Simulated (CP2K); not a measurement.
Runs of CP2K 2026.2 on InCo3N. The structure is cubic, space group Pm-3m (No. 221). Conventional cell: a = 3.827 Å, b = 3.827 Å, c = 3.827 Å, α = 90.00°, β = 90.00°, γ = 90.00°. Around In (site symmetry m-3m) lie 12 Co at 2.71 Å. Co (site symmetry 4/mmm) has 2 N at 1.91 Å as nearest neighbours. N (site symmetry m-3m) has 6 Co at 1.91 Å as nearest neighbours. The cell comes from a database or a generator and needn't be the stable form of this composition.

| task | level | points a segment of the path (NPOINTS) | bands added on the path | cutoff of the non-local correlation (Ry) | pressure (GPa) | moment (μB) |
| --- | --- | --- | --- | --- | --- | --- |
| band structure | LDA | 6 | 4 | - | (a) | 2.75 |
| single point | vdW-DF-cx | - | - | 300 | -1.8 | 2.85 |
| single point | OLYP | - | - | - | 3.8 | 3.07 |
| single point | WC | - | - | - | -1.8 | 2.96 |
| band structure | PBEsol | 6 | 4 | - | -3.3 | 2.92 |

Alike in all rows: potentials or basis POTENTIAL_UZH In GTH-PBE-q13, Co GTH-PBE-q17, N GTH-PBE-q5; DZVP-MOLOPT-PBE-GTH basis; spin collinear, ferromagnetic start; cell as given; k mesh 7 × 7 × 7; smearing fermi-dirac 0.05 eV.

Q: Estimate the missing entries.

A: (a) -9.4.

Caveats: the potentials were made for another functional, which shifts forces and pressure; the basis of atomic orbitals isn't converged, which shifts pressures, moduli and gaps.

Runs at the PBE level aren't shown here.

Wall time of the runs with 5 atoms in the input: LDA band structure, 4 min; vdW-DF-cx single point, 4.8 min; WC single point, 6.7 min; OLYP single point, 7.1 min; PBEsol band structure, 7.5 min. They ran on one thread of Arm Neoverse V1. Launch command of the longest: `OMP_NUM_THREADS=1 cp2k.psmp -i inco3n_bands.inp -o inco3n_bands.out`. Each time covers all that its run computed. The hosts were shared with other jobs, which can slow a run.
